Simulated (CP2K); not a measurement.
# SnS (Fm-3m) in CP2K: reference runs

How does SnS come out in PBE? The cell is run as given and disturbed, then over a range of volumes.

Everything below comes from runs of CP2K 2026.2. Logs are shortened: lines on timing, memory, paths and dates and some standing lists are left out, and cuts for length are marked.

## 1. The crystal as given

It takes space group Fm-3m (No. 225, cubic). Conventional cell: a = 5.800 Å, b = 5.800 Å, c = 5.800 Å, α = 90.00°, β = 90.00°, γ = 90.00°. Sn (site symmetry m-3m) has 6 S at 2.90 Å as nearest neighbours. S (site symmetry m-3m) has 6 Sn at 2.90 Å as nearest neighbours.

Measurements of this composition are mostly on another form, of space group No. 62.

## 2. Single point, PBE

sns_scf.inp

```
&GLOBAL
  PROJECT sns_scf
  RUN_TYPE ENERGY_FORCE
  PRINT_LEVEL LOW
&END GLOBAL
&FORCE_EVAL
  METHOD QS
  STRESS_TENSOR ANALYTICAL
  &DFT
    BASIS_SET_FILE_NAME BASIS_MOLOPT_UZH
    POTENTIAL_FILE_NAME POTENTIAL_UZH
    &MGRID
      CUTOFF 450
      REL_CUTOFF 60
      NGRIDS 4
    &END MGRID
    &QS
      METHOD GPW
      EPS_DEFAULT 1.0E-10
    &END QS
    &KPOINTS
      SCHEME MONKHORST-PACK 8 8 8
      GAMMA_CENTERED T
      SYMMETRY T
      SYMMETRY_BACKEND SPGLIB
    &END KPOINTS
    &SCF
      SCF_GUESS ATOMIC
      EPS_SCF 1.0E-6
      MAX_SCF 100
      ADDED_MOS 10
      CHOLESKY OFF
      EPS_EIGVAL 1.0E-7
      &DIAGONALIZATION ON
        ALGORITHM STANDARD
      &END DIAGONALIZATION
      &MIXING ON
        METHOD BROYDEN_MIXING
        ALPHA 0.4
        BETA 1.5
        NBUFFER 8
      &END MIXING
      &SMEAR ON
        METHOD FERMI_DIRAC
        ELECTRONIC_TEMPERATURE [K] 580.226
      &END SMEAR
    &END SCF
    &XC
      &XC_FUNCTIONAL PBE
      &END XC_FUNCTIONAL
    &END XC
    &PRINT
      &KPOINTS ON
      &END KPOINTS
      &MULLIKEN ON
      &END MULLIKEN
      &MO ON
        ENERGIES T
        OCCUPATION_NUMBERS T
        &EACH
          QS_SCF 0
        &END EACH
        ADD_LAST NUMERIC
      &END MO
      &LOWDIN ON
      &END LOWDIN
      &HIRSHFELD ON
        SHAPE_FUNCTION DENSITY
      &END HIRSHFELD
    &END PRINT
  &END DFT
  &SUBSYS
    &CELL
      ABC 4.1012193309 4.1012193308 4.1012193308
      ALPHA_BETA_GAMMA 60.0000000008 60.0000000004 60.0000000002
      PERIODIC XYZ
    &END CELL
    &COORD
      Sn  4.1012193309 2.3678400847 1.6743157806
      S   0.0000000000 0.0000000000 0.0000000000
    &END COORD
    &KIND Sn
      BASIS_SET TZVP-MOLOPT-PBE-GTH-q4
      POTENTIAL GTH-PBE-q4
    &END KIND
    &KIND S
      BASIS_SET TZVP-MOLOPT-PBE-GTH-q6
      POTENTIAL GTH-PBE-q6
    &END KIND
    &PRINT
      &ATOMIC_COORDINATES ON
      &END ATOMIC_COORDINATES
      &CELL ON
      &END CELL
    &END PRINT
  &END SUBSYS
  &PRINT
    &FORCES ON
    &END FORCES
    &STRESS_TENSOR ON
    &END STRESS_TENSOR
  &END PRINT
&END FORCE_EVAL
```

Potentials or basis: POTENTIAL_UZH Sn GTH-PBE-q4, S GTH-PBE-q6; TZVP-MOLOPT-PBE-GTH basis.

Started as:

```
$ OMP_NUM_THREADS=1 cp2k.psmp -i sns_scf.inp -o sns_scf.out
```

sns_scf.out:

```text

 CP2K| version string:                                       CP2K version 2026.2
 CP2K| Input file name                                               sns_scf.inp

 GLOBAL| Force Environment number                                              1
 GLOBAL| Basis set file name                                    BASIS_MOLOPT_UZH
 GLOBAL| Potential file name                                       POTENTIAL_UZH
 GLOBAL| MM Potential file name                                     MM_POTENTIAL
 GLOBAL| Coordinate file name                                      __STD_INPUT__
 GLOBAL| Method name                                                        CP2K
 GLOBAL| Project name                                                    sns_scf
 GLOBAL| Run type                                                   ENERGY_FORCE
 GLOBAL| FFT library                                                       FFTW3
[... 8 lines left out ...]
 GLOBAL| CPU model name                                                  UNKNOWN

 CELL| Volume [angstrom^3]:                                            48.778000
 CELL| Vector a [angstrom]:       4.101     0.000     0.000   |a| =     4.101219
 CELL| Vector b [angstrom]:       2.051     3.552     0.000   |b| =     4.101219
 CELL| Vector c [angstrom]:       2.051     1.184     3.349   |c| =     4.101219
 CELL| Angle (b,c), alpha [degree]:                                    60.000000
 CELL| Angle (a,c), beta  [degree]:                                    60.000000
 CELL| Angle (a,b), gamma [degree]:                                    60.000000
 CELL| Numerically orthorhombic:                                              NO
 CELL| Periodicity                                                           XYZ

 CELL_REF| Volume [angstrom^3]:                                        48.778000
 CELL_REF| Vector a [angstrom     4.101     0.000     0.000   |a| =     4.101219
 CELL_REF| Vector b [angstrom     2.051     3.552     0.000   |b| =     4.101219
 CELL_REF| Vector c [angstrom     2.051     1.184     3.349   |c| =     4.101219
 CELL_REF| Angle (b,c), alpha [degree]:                                60.000000
 CELL_REF| Angle (a,c), beta  [degree]:                                60.000000
 CELL_REF| Angle (a,b), gamma [degree]:                                60.000000
 CELL_REF| Numerically orthorhombic:                                          NO
 CELL_REF| Periodicity                                                       XYZ
[... 10 lines left out ...]

  Total number of            - Atomic kinds:                                   2
                             - Atoms:                                          2
                             - Shell sets:                                     2
                             - Shells:                                        14
                             - Primitive Cartesian functions:                  8
                             - Cartesian basis functions:                     36
                             - Spherical basis functions:                     34

  Maximum angular momentum of- Orbital basis functions:                        2
                             - Local part of the GTH pseudopotential:          0
                             - Non-local part of the GTH pseudopotential:      4
[... 126 lines left out ...]
 MO|      4               0.093448               2.542859               2.000000
 MO|      5               0.168906               4.596176               1.999999
 MO|      6               0.229728               6.251207               0.000000
 MO|      7               0.251201               6.835521               0.000000
 MO|      8               0.251201               6.835522               0.000000
 MO|      9               0.513741              13.979610               0.000000
 MO|     10               0.598089              16.274816               0.000000
 MO|     11               0.598089              16.274822               0.000000
 MO|     12               0.673926              18.338471               0.000000
 MO|     13               0.750558              20.423730               0.000000
[... 270 lines left out ...]
 MO|      4               0.066286               1.803746               2.000000
 MO|      5               0.142766               3.884855               2.000000
 MO|      6               0.238947               6.502077               0.000000
 MO|      7               0.290447               7.903458               0.000000
 MO|      8               0.334994               9.115642               0.000000
 MO|      9               0.471097              12.819191               0.000000
 MO|     10               0.605688              16.481596               0.000000
 MO|     11               0.637604              17.350095               0.000000
 MO|     12               0.654339              17.805462               0.000000
 MO|     13               0.703376              19.139823               0.000000
 MO|     14               0.783069              21.308394               0.000000
 MO|     15               0.796676              21.678660               0.000000
 MO| Sum:                                                              10.000000
 MO| E(Fermi):            0.195080 a.u.          5.308402 eV

 [... the levels of further k-points ...]

 !-----------------------------------------------------------------------------!
                     Mulliken Population Analysis

 #  Atom  Element  Kind  Atomic population                           Net charge
       1     Sn       1          3.252134                              0.747866
       2     S        2          6.747866                             -0.747866
 # Total charge                             10.000000                 -0.000000

 !-----------------------------------------------------------------------------!

 !-----------------------------------------------------------------------------!
                           Hirshfeld Charges

  #Atom  Element  Kind  Ref Charge     Population                    Net charge
      1       Sn     1       4.000          3.766                         0.234
      2       S      2       6.000          6.234                        -0.234

  Total Charge                                                           -0.000
 !-----------------------------------------------------------------------------!

 LOWDIN POPULATION ANALYSIS

 #  Atom  Element  Kind  Atomic population                           Net charge
       1     Sn       1          3.728308                              0.271692
       2     S        2          6.271692                             -0.271692
 # Total charge                             10.000000                 -0.000000

 ENERGY| Total FORCE_EVAL ( QS ) energy [hartree]            -13.733702271551595

 FORCES| Atomic forces [hartree/bohr]
 FORCES|   Atom     x               y               z               |f|
 FORCES|      1  2.02495637E-12  2.00833906E-12 -1.28052300E-12   3.12627786E-12
 FORCES|      2 -2.02367617E-12 -2.00656660E-12  1.28165958E-12   3.12477616E-12
 FORCES| Sum     1.28020121E-15  1.77245907E-15  1.13657599E-15
 FORCES| Total atomic force                                       2.46421007E-15

 STRESS| Analytical stress tensor [bar]
 STRESS|                        x                   y                   z
 STRESS|      x        2.12236444331E+04   6.39346158642E-03   3.31446976284E-03
 STRESS|      y        6.39346158642E-03   2.12235865073E+04  -1.24961190268E-01
 STRESS|      z        3.31446976284E-03  -1.24961190268E-01   2.12236762819E+04
 STRESS| 1/3 Trace                                             2.12236357408E+04
 STRESS| Determinant                                           9.56003208483E+12

 STRESS| Eigenvectors and eigenvalues of the analytical stress tensor [bar]
 STRESS|                        1                   2                   3
 STRESS| Eigenvalues   2.12234982675E+04   2.12236447737E+04   2.12237641811E+04
 STRESS|      x          -0.048766494360      0.998777452194     -0.008088882256
 STRESS|      y           0.817071706792      0.035233982612     -0.575458419375
 STRESS|      z           0.574469890410      0.034672286593      0.817791035384
```

Run time: 17 s. Hardware: 1 thread of Arm Neoverse V1, shared host; peak memory 0.27 GiB.

Results:

```yaml
Free_energy: -373.7130 eV
Pressure: 2.1 GPa
Band_gap_on_the_k_mesh: 0.60 eV, direct
Mulliken_charges: Sn +0.75; S -0.75 e
Hirshfeld_charges: Sn +0.23; S -0.23 e
```

Levels at points of the mesh, in eV from the valence-band top:
```csv
k point,band 3,band 4,band 5,band 6,band 7,band 8
"(0.00, 0.00, 0.00)",-2.61,-2.61,-2.61,4.81,4.81,4.81
"(0.00, 0.00, 0.50)",-2.46,-2.46,0.00,0.60,1.46,1.46
"(0.00, 0.50, 0.50)",-5.91,-4.03,-4.03,3.79,5.48,5.48
```

Caveat: Mulliken charges move with the basis; spin-orbit coupling is left out, which moves the levels of the heavy elements; the basis of atomic orbitals isn't converged, which shifts pressures, moduli and gaps. A k mesh can miss the band edges.

## 3. Single point, PBE (atoms moved at random, drawn with an rms of 0.05 Å)

Changes to sns_scf.inp since step 2:

```diff
@@ -14,3 +14,3 @@
       REL_CUTOFF 60
-      NGRIDS 4
+      NGRIDS 5
     &END MGRID
@@ -73,4 +73,5 @@
     &CELL
-      ABC 4.1012193309 4.1012193308 4.1012193308
-      ALPHA_BETA_GAMMA 60.0000000008 60.0000000004 60.0000000002
+      A 4.1012193309 0.0000000000 0.0000000000
+      B 2.0506096654 3.5517601270 0.0000000000
+      C 2.0506096654 1.1839200423 3.3486315613
       PERIODIC XYZ
@@ -78,4 +79,5 @@
     &COORD
-      Sn  4.1012193309 2.3678400847 1.6743157806
-      S   0.0000000000 0.0000000000 0.0000000000
+      SCALED
+      Sn  0.5071720000 0.5029090000 0.4996910000
+      S   -0.0037280000 0.0118650000 -0.0006810000
     &END COORD
```

Potentials or basis: POTENTIAL_UZH Sn GTH-PBE-q4, S GTH-PBE-q6; TZVP-MOLOPT-PBE-GTH basis.

Started as:

```
$ OMP_NUM_THREADS=1 cp2k.psmp -i sns_scf.inp -o sns_scf.out
```

Wall time 24 s (1 thread of Arm Neoverse V1, shared host); peak memory 0.29 GiB.

It converged, with:

```
Free energy            : -373.7127 eV
Pressure               : 2.2 GPa
Largest force          : 0.016 eV/Å
Band gap on the k mesh : 0.59 eV, direct
Mulliken charges       : Sn +0.75; S -0.75 e
Hirshfeld charges      : Sn +0.23; S -0.23 e
```

Forces in eV/Å, atoms in the order of the input:
```
Sn  -0.010  0.012  0.000
S    0.010 -0.012  0.001
```

Levels at points of the mesh, in eV from the valence-band top:
```
           k point  band 2  band 3  band 4  band 5  band 6  band 7  band 8  band 9
(0.00, 0.00, 0.00)   -4.89   -2.62   -2.61   -2.61    4.78    4.79    4.80    7.27
(0.00, 0.00, 0.50)   -8.34   -2.47   -2.47    0.00    0.59    1.47    1.47    9.63
(0.00, 0.50, 0.00)   -8.34   -2.47   -2.46   -0.01    0.60    1.46    1.47    9.63
(0.00, 0.50, 0.50)   -6.02   -5.83   -4.03   -4.03    3.77    5.49    5.50    5.60
(0.50, 0.00, 0.00)   -8.33   -2.47   -2.46   -0.01    0.60    1.46    1.47    9.63
(0.50, 0.00, 0.50)   -6.05   -5.80   -4.03   -4.03    3.77    5.48    5.50    5.60
(0.50, 0.50, 0.00)   -5.95   -5.90   -4.03   -4.02    3.75    5.49    5.52    5.60
(0.50, 0.50, 0.50)   -8.34   -2.47   -2.47    0.00    0.59    1.47    1.47    9.63
```

Caveat: Mulliken charges move with the basis; spin-orbit coupling is left out, which moves the levels of the heavy elements; the basis of atomic orbitals isn't converged, which shifts pressures, moduli and gaps. A k mesh can miss the band edges.

(Continued in part 2 of 2.)
